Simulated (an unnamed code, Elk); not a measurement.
Files that Elk wrote for CuI, in atomic units. Level of theory: Elk 11.2.3 with local patches, DFT, PBE, all-electron APW+lo, Dirac cores, scalar-relativistic bands.

```
CELL_PARAMETERS angstrom
3.73317 -3.71109 0.00000
3.73317 3.71109 0.00000
0.00000 0.00000 4.30700
ATOMIC_POSITIONS crystal
Cu 0.42044 0.57956 0.75000
Cu 0.57956 0.42044 0.25000
I 0.77004 0.22996 0.75000
I 0.22996 0.77004 0.25000
```

The cell is the one relaxed in the Materials Project (mp-1007922), not relaxed further here; entries there can be hypothetical.

Numerical set-up: a Γ-centred 5×5×7 k mesh, Fermi–Dirac smearing of 0.0136 eV, R·Kmax = 8 on the mean sphere radius, lmax = 10, no spin polarisation; the unnamed code's LAPW agrees with Elk's plain run of this crystal within 0.15 eV in the gap (where the two part, Elk's levels and gaps are left out).

EVALCORE.OUT

```
Species :    1 (Cu), atom :    1
 n =  1, l =  0, k =  1 :   -324.9557407    
 n =  2, l =  0, k =  1 :   -38.79850460    
 n =  2, l =  1, k =  1 :   -33.95768261    
 n =  2, l =  1, k =  2 :   -33.20448444    
 n =  3, l =  0, k =  1 :   -3.972792701    
Species :    1 (Cu), atom :    2
 n =  1, l =  0, k =  1 :   -324.9557407    
 n =  2, l =  0, k =  1 :   -38.79850460    
 n =  2, l =  1, k =  1 :   -33.95768261    
 n =  2, l =  1, k =  2 :   -33.20448444    
 n =  3, l =  0, k =  1 :   -3.972792701    
Species :    2 (I), atom :    1
 n =  1, l =  0, k =  1 :   -1210.986575    
 n =  2, l =  0, k =  1 :   -186.7760295    
 n =  2, l =  1, k =  1 :   -175.2163600    
 n =  2, l =  1, k =  2 :   -164.2377220    
 n =  3, l =  0, k =  1 :   -37.44914245    
 n =  3, l =  1, k =  1 :   -32.67135268    
 n =  3, l =  1, k =  2 :   -30.60521943    
 n =  3, l =  2, k =  2 :   -22.19115792    
 n =  3, l =  2, k =  3 :   -21.75670162    
 n =  4, l =  0, k =  1 :   -6.316874118    
 n =  4, l =  1, k =  1 :   -4.649957420    
 n =  4, l =  1, k =  2 :   -4.247782493    
Species :    2 (I), atom :    2
 n =  1, l =  0, k =  1 :   -1210.986575    
 n =  2, l =  0, k =  1 :   -186.7760295    
 n =  2, l =  1, k =  1 :   -175.2163600    
 n =  2, l =  1, k =  2 :   -164.2377220    
 n =  3, l =  0, k =  1 :   -37.44914245    
 n =  3, l =  1, k =  1 :   -32.67135268    
 n =  3, l =  1, k =  2 :   -30.60521943    
 n =  3, l =  2, k =  2 :   -22.19115792    
 n =  3, l =  2, k =  3 :   -21.75670162    
 n =  4, l =  0, k =  1 :   -6.316874118    
 n =  4, l =  1, k =  1 :   -4.649957420    
 n =  4, l =  1, k =  2 :   -4.247782493
```

LINENGY.OUT

```
Species : 1 (Cu), atom : 1
 APW functions :
  l = 0, energy derivative = 0 :   0.1500000000    
  l = 1, energy derivative = 0 :   0.1500000000    
  l = 2, energy derivative = 0 :   0.1500000000    
  l = 3, energy derivative = 0 :   0.1500000000    
  l = 4, energy derivative = 0 :   0.1500000000    
  l = 5, energy derivative = 0 :   0.1500000000    
  l = 6, energy derivative = 0 :   0.1500000000    
  l = 7, energy derivative = 0 :   0.1500000000    
  l = 8, energy derivative = 0 :   0.1500000000    
  l = 9, energy derivative = 0 :   0.1500000000    
  l = 10, energy derivative = 0 :   0.1500000000    
 local-orbital functions :
  l.o. = 1, l = 0, energy derivative = 0 :   0.1500000000    
  l.o. = 1, l = 0, energy derivative = 1 :   0.1500000000    
  l.o. = 2, l = 1, energy derivative = 0 :   0.1500000000    
  l.o. = 2, l = 1, energy derivative = 1 :   0.1500000000    
  l.o. = 3, l = 2, energy derivative = 0 :   0.1500000000    
  l.o. = 3, l = 2, energy derivative = 1 :   0.1500000000    
  l.o. = 4, l = 1, energy derivative = 0 :   0.1500000000    
  l.o. = 4, l = 1, energy derivative = 0 :   -2.407407544    
  l.o. = 5, l = 2, energy derivative = 0 :   0.1500000000    
  l.o. = 5, l = 2, energy derivative = 0 :   0.8708448288E-01
  l.o. = 6, l = 2, energy derivative = 0 :   0.1500000000    
  l.o. = 6, l = 2, energy derivative = 1 :   0.1500000000    
  l.o. = 6, l = 2, energy derivative = 2 :   0.1500000000    
Species : 1 (Cu), atom : 2
 APW functions :
  l = 0, energy derivative = 0 :   0.1500000000    
  l = 1, energy derivative = 0 :   0.1500000000    
  l = 2, energy derivative = 0 :   0.1500000000    
  l = 3, energy derivative = 0 :   0.1500000000    
  l = 4, energy derivative = 0 :   0.1500000000    
  l = 5, energy derivative = 0 :   0.1500000000    
  l = 6, energy derivative = 0 :   0.1500000000    
  l = 7, energy derivative = 0 :   0.1500000000    
  l = 8, energy derivative = 0 :   0.1500000000    
  l = 9, energy derivative = 0 :   0.1500000000    
  l = 10, energy derivative = 0 :   0.1500000000    
 local-orbital functions :
  l.o. = 1, l = 0, energy derivative = 0 :   0.1500000000    
  l.o. = 1, l = 0, energy derivative = 1 :   0.1500000000    
  l.o. = 2, l = 1, energy derivative = 0 :   0.1500000000    
  l.o. = 2, l = 1, energy derivative = 1 :   0.1500000000    
  l.o. = 3, l = 2, energy derivative = 0 :   0.1500000000    
  l.o. = 3, l = 2, energy derivative = 1 :   0.1500000000    
  l.o. = 4, l = 1, energy derivative = 0 :   0.1500000000    
  l.o. = 4, l = 1, energy derivative = 0 :   -2.407407544    
  l.o. = 5, l = 2, energy derivative = 0 :   0.1500000000    
  l.o. = 5, l = 2, energy derivative = 0 :   0.8708448288E-01
  l.o. = 6, l = 2, energy derivative = 0 :   0.1500000000    
  l.o. = 6, l = 2, energy derivative = 1 :   0.1500000000    
  l.o. = 6, l = 2, energy derivative = 2 :   0.1500000000    
Species : 2 (I), atom : 1
 APW functions :
  l = 0, energy derivative = 0 :   0.1500000000    
  l = 1, energy derivative = 0 :   0.1500000000    
  l = 2, energy derivative = 0 :   0.1500000000    
  l = 3, energy derivative = 0 :   0.1500000000    
  l = 4, energy derivative = 0 :   0.1500000000    
  l = 5, energy derivative = 0 :   0.1500000000    
  l = 6, energy derivative = 0 :   0.1500000000    
  l = 7, energy derivative = 0 :   0.1500000000    
  l = 8, energy derivative = 0 :   0.1500000000    
  l = 9, energy derivative = 0 :   0.1500000000    
  l = 10, energy derivative = 0 :   0.1500000000    
 local-orbital functions :
  l.o. = 1, l = 0, energy derivative = 0 :   0.1500000000    
  l.o. = 1, l = 0, energy derivative = 1 :   0.1500000000    
  l.o. = 2, l = 1, energy derivative = 0 :   0.1500000000    
  l.o. = 2, l = 1, energy derivative = 1 :   0.1500000000    
  l.o. = 3, l = 2, energy derivative = 0 :   0.1500000000    
  l.o. = 3, l = 2, energy derivative = 1 :   0.1500000000    
  l.o. = 4, l = 2, energy derivative = 0 :   0.1500000000    
  l.o. = 4, l = 2, energy derivative = 0 :   -1.531603735    
  l.o. = 5, l = 0, energy derivative = 0 :   0.1500000000    
  l.o. = 5, l = 0, energy derivative = 0 :  -0.5695017280E-01
Species : 2 (I), atom : 2
 APW functions :
  l = 0, energy derivative = 0 :   0.1500000000    
  l = 1, energy derivative = 0 :   0.1500000000    
  l = 2, energy derivative = 0 :   0.1500000000    
  l = 3, energy derivative = 0 :   0.1500000000    
  l = 4, energy derivative = 0 :   0.1500000000    
  l = 5, energy derivative = 0 :   0.1500000000    
  l = 6, energy derivative = 0 :   0.1500000000    
  l = 7, energy derivative = 0 :   0.1500000000    
  l = 8, energy derivative = 0 :   0.1500000000    
  l = 9, energy derivative = 0 :   0.1500000000    
  l = 10, energy derivative = 0 :   0.1500000000    
 local-orbital functions :
  l.o. = 1, l = 0, energy derivative = 0 :   0.1500000000    
  l.o. = 1, l = 0, energy derivative = 1 :   0.1500000000    
  l.o. = 2, l = 1, energy derivative = 0 :   0.1500000000    
  l.o. = 2, l = 1, energy derivative = 1 :   0.1500000000    
  l.o. = 3, l = 2, energy derivative = 0 :   0.1500000000    
  l.o. = 3, l = 2, energy derivative = 1 :   0.1500000000    
  l.o. = 4, l = 2, energy derivative = 0 :   0.1500000000    
  l.o. = 4, l = 2, energy derivative = 0 :   -1.531603735    
  l.o. = 5, l = 0, energy derivative = 0 :   0.1500000000    
  l.o. = 5, l = 0, energy derivative = 0 :  -0.5695017280E-01
```

The reference level, the valence-band top, lies at 0.14377 Ha. How far below it, in eV, is the 2p1/2 level of the first atom?

927.95 eV.

Wall time with 4 atoms in the input: unnamed code, 2.3 min, on one thread (processor not recorded). The unnamed code was a development build.
